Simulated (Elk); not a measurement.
An Elk run on Al₂Pt with settings drawn from a wide range, so not all are converged; totals and levels move with the basis, and no second program has checked them. All numbers below come from DFT, PBEsol, all-electron APW+lo, Dirac cores, scalar-relativistic bands in Elk 11.2.3 with local patches. Elk's input is in atomic units.

Command: `OMP_NUM_THREADS=1 elk` The run took 71 s on 1 thread of AMD EPYC 7R13 Processor (Zen 3), on a shared host, peak memory 0.13 GiB.

```
tasks
  0
  110
  115
  195

xctype
  22

rgkmax
  7

gmaxvr
  14

lmaxapw
  9

lmaxo
  8

lmaxi
  2

nrmtscf
  2

nempty
  4

epspot
  1e-07

epsengy
  0.0001

maxscl
  60

swidth
  0.008

stype
  3

lradstp
  2

mixtype
  3

hmaxvr
  4

tforce
  .true.

sppath
  './'

avec
  0.00000000000 5.72924776614 5.72924776614
  5.72924776614 0.00000000000 5.72924776614
  5.72924776614 5.72924776614 0.00000000000

atoms
  2
  'Al.in'
  2
  0.250000000000 0.250000000000 0.250000000000   0.000 0.000 0.000
  0.750000000000 0.750000000000 0.750000000000   0.000 0.000 0.000
  'Pt.in'
  1
  0.000000000000 0.000000000000 0.000000000000   0.000 0.000 0.000

ngridk
  10 10 10
```

Muffin-tin radii in the species files: Al 1.57, Pt 1.99 bohr.

The geometry is COD entry 9009032, unchecked; take it as a test cell. The listed cell was then made from it by scaling, straining or moving an atom.

Spin–orbit coupling is left out, though it moves levels of the heavy atoms by tenths of an eV or more.

Problem. What does the run give?

Solution. It converged; total energy -18926.3402 Ha, charge error 0.0343 e; sphere charges Al1 10.26, Al2 10.26, Pt3 74.46 e; gap none; Al1 core levels 1s 1502.7, 2s 102.9 eV below the Fermi level; 16 SCF iterations.
